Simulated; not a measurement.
SrMg2N2: two-dimensional strain map

Level of theory: DFT LDA, scalar-relativistic, plane waves, PAW. Settings: plane waves to 420 eV, k-mesh 9×9×4 (Γ-centred), Gaussian smearing 0.05 eV. No spin polarisation. Energies are free energies at this smearing, counted from the undisturbed cell; pressure is positive in compression.

The undisturbed cell (as given, not relaxed at this level; it stands at -6.5 GPa, and it needn't be the usual structure):

```yaml
crystal:
  lattice:
    - [3.64361, 0.00000, 0.00000]
    - [-1.82180, 3.15546, 0.00000]
    - [0.00000, 0.00000, 6.39976]
  atoms:
    - { symbol: Sr, position: [0.00000, 0.00000, 0.50000] }
    - { symbol: Mg, position: [0.66667, 0.33333, 0.86860] }
    - { symbol: Mg, position: [0.33333, 0.66667, 0.13140] }
    - { symbol: N, position: [0.66667, 0.33333, 0.22054] }
    - { symbol: N, position: [0.33333, 0.66667, 0.77946] }
```

The cell is strained by p along both x and y and by q along z, fractional coordinates fixed. Points are written (p, q).

Energy above the undisturbed cell in meV/atom (a dash: not computed):

| p \ q | -0.080 | -0.040 | 0.000 | 0.040 | 0.080 |
| --- | --- | --- | --- | --- | --- |
| -0.080 | 156.7 | 90.4 | ? | ? | 104.9 |
| -0.040 | 33.9 | -6.6 | -11.8 | 11.3 | 56.9 |
| 0.000 | 8.4 | -11.4 | 0.0 | 35.8 | 90.9 |
| 0.040 | 52.9 | 50.3 | ? | ? | 183.9 |
| 0.080 | 146.9 | 158.6 | 194.7 | 249.4 | 318.1 |

Fill in the withheld energies.

(-0.080, 0.000): 64.6; (-0.080, 0.040): 71.5; (0.040, 0.000): 75.2; (0.040, 0.040): 121.3.

Time and hardware: 25 of the runs behind this (LDA single point; inputs of 5 atoms) needed 3.3 to 6.1 s of wall time each (median 4.6 s), on one thread (processor not recorded). Launch command: `dft run input.yaml --threads 1 --pin off --max-ram 1228MiB --backend cpu --events-out ev --progress --plain --runs-dir out`. The program was a development build.
